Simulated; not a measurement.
TiGa:

```
Ga Ti
1.0
     2.79596    0.00000    0.00000
     0.00000    2.79596    0.00000
     0.00000    0.00000    3.95289
Ga Ti
1 1
Direct
  0.00000 0.00000 0.00000
  0.50000 0.50000 0.50000
```

The cell comes from a database or a generator and needn't be the stable form of this composition.

```yaml
Program: an electronic-structure code
Task: single point
Functional: PBE
Potentials_or_basis: all-electron LAPW, scalar-relativistic
Cutoff: 237 eV (chosen from the basis error)
Basis_error_allowed: 0.001 eV/atom
k_mesh: 9 × 9 × 7
Occupations: fermi-dirac, width 0.05 eV
Spin: no spin polarisation
```

On this cell: pressure 2.3 GPa; largest force under 0.003 eV/Å; band gap on the k mesh none (metal or under the smearing width).

The same run follows on a disturbed copy (atoms moved at random, drawn with an rms of 0.05 Å):

```
Ga Ti
1.0
     2.79596    0.00000    0.00000
     0.00000    2.79596    0.00000
     0.00000    0.00000    3.95289
Ga Ti
1 1
Direct
  0.99424 0.00648 0.99819
  0.50032 0.51625 0.50440
```

Q: What changes?

A: The energy (extrapolated to zero smearing) moves by +2.2 meV/atom; pressure 2.4 GPa; largest force 0.223 eV/Å; band gap on the k mesh none (metal or under the smearing width).

Forces in eV/Å, atoms in the order of the input:
```
Ga   0.069  0.112  0.180
Ti  -0.069 -0.112 -0.180
```

Stress tensor (GPa, compression positive):
```
2.38 0.01 0.03
0.01 2.37 0.06
0.03 0.06 2.47
```

Of two timed runs behind this (PBE single point; inputs of 2 atoms), the shorter needed 11 s of wall time and the longer 80 s, on one thread of Arm Neoverse V1. Launch command: `dft run input.yaml --threads 1 --pin off --max-ram 3072MiB --backend cpu --events-out ev --progress --plain --runs-dir out`. The hosts were shared, and the program was a development build.
